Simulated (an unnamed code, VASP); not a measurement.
# Two plane-wave programs on HfO2

File INCAR:

```
SYSTEM = HfO2
  PREC = Accurate
  ENCUT = 600
  EDIFF = 1E-7
  ISMEAR = 0
  SIGMA = 0.02
  LREAL = .False.
  LASPH = .True.
  NELM = 60
  ALGO = Normal
  ISIF = 3
  LWAVE = .False.
  LCHARG = .False.
  GGA = PS
  IBRION = 2
  NSW = 100
  EDIFFG = -0.005
```

KPOINTS

```
Automatic mesh
0
Gamma
  6 6 8
  0 0 0
```

POSCAR

```
HfO2
1.0
    4.8135329900      0.0000000000      0.0000000000
    0.0000000000      4.8135329900      0.0000000000
    0.0000000000      0.0000000000      3.2054154100
Hf O
2 4
Direct
    0.0000000000      0.0000000000      0.0000000000
    0.5000000000      0.5000000000      0.5000000000
    0.1949551200      0.8050448800      0.5000000000
    0.3050448800      0.3050448800      0.0000000000
    0.6949551200      0.6949551200      0.0000000000
    0.8050448800      0.1949551200      0.5000000000
```

Input for the unnamed code:

```yaml
crystal:
  lattice:
    - [4.81353299, 0.0, 0.0]
    - [0.0, 4.81353299, 0.0]
    - [0.0, 0.0, 3.20541541]
  atoms:
    - { symbol: Hf, position: [0.0, 0.0, 0.0] }
    - { symbol: Hf, position: [0.5, 0.5, 0.5] }
    - { symbol: O, position: [0.19495512, 0.80504488, 0.5] }
    - { symbol: O, position: [0.30504488, 0.30504488, 0.0] }
    - { symbol: O, position: [0.69495512, 0.69495512, 0.0] }
    - { symbol: O, position: [0.80504488, 0.19495512, 0.5] }
basis:
  ecutwfc: 420
kpoints:
  mp_grid: { grid: [6, 6, 8] }
hamiltonian:
  xc: pbesol
scf:
  occupations: { method: gaussian, width: 0.02 }
output:
  forces: true
  stress: true
  eigenvalues: true
  write_density: true
  write_potential: true
  elf: true
  volumetric_format: npy
relax:
  adjacent_minimum: "off"
  f_tol: 0.005
  max_steps: 80
  cell: { stress_tol: 0.05 }
```

Measurements of this composition are mostly on another form, of space group No. 14.

Alike in both runs: task relaxation of cell and atoms; functional PBEsol; k mesh 6 × 6 × 8; occupations gaussian, width 0.02 eV; no spin polarisation.

|  | VASP | unnamed code |
| --- | --- | --- |
| version | VASP 6.6.1 | unnamed code |
| potentials or method | VASP PAW PBE potentials, release 64 (Hf_pv, O) | scalar-relativistic, plane waves, PAW |
| plane-wave cutoff (eV) | 600 | 420 |
| valence electrons in the cell | 44 | 76 |

|  | VASP | unnamed code | unnamed code less VASP |
| --- | --- | --- | --- |
| gap on the k mesh at the Fermi level, each at its own relaxed structure (eV) | 3.89 | 3.89 | +0.003 |
| relaxed volume (Å³/atom) | 12.33 | 12.48 | +0.154 |
| relaxed cell length with the largest relative difference (Å) | 4.809 | 4.830 | +0.0211 |

The two sets of potentials don't hold the same shells in valence.

Caveats: the PAW data sets were made with another functional, which shifts forces and pressure a little (VASP); spin-orbit coupling is left out, which moves the levels of the heavy elements. A hybrid or GW would open this gap; PBEsol tends to underestimate it. A k mesh can miss the band edges.

Cost of the runs:

|  | unnamed code | VASP |
| --- | --- | --- |
| wall time | 20 s | not given |
| run on | 4 threads | 1 core |
| processor | Intel Xeon Platinum 8259CL (Skylake/Cascade Lake) | Intel Xeon 6975P-C (Granite Rapids) |
| launch command | `dft run input.yaml --threads 4 --pin off --max-ram 10240MiB --backend cpu --events-out ev --progress --plain --runs-dir out` | `mpirun -np 1 vasp_std > vasp.out` |

Each time is that of a single run on a host shared with other jobs, which can slow it. The unnamed code's time covers its whole relaxation, of 7 steps. The unnamed code was a development build. These times show the scale of the cost.
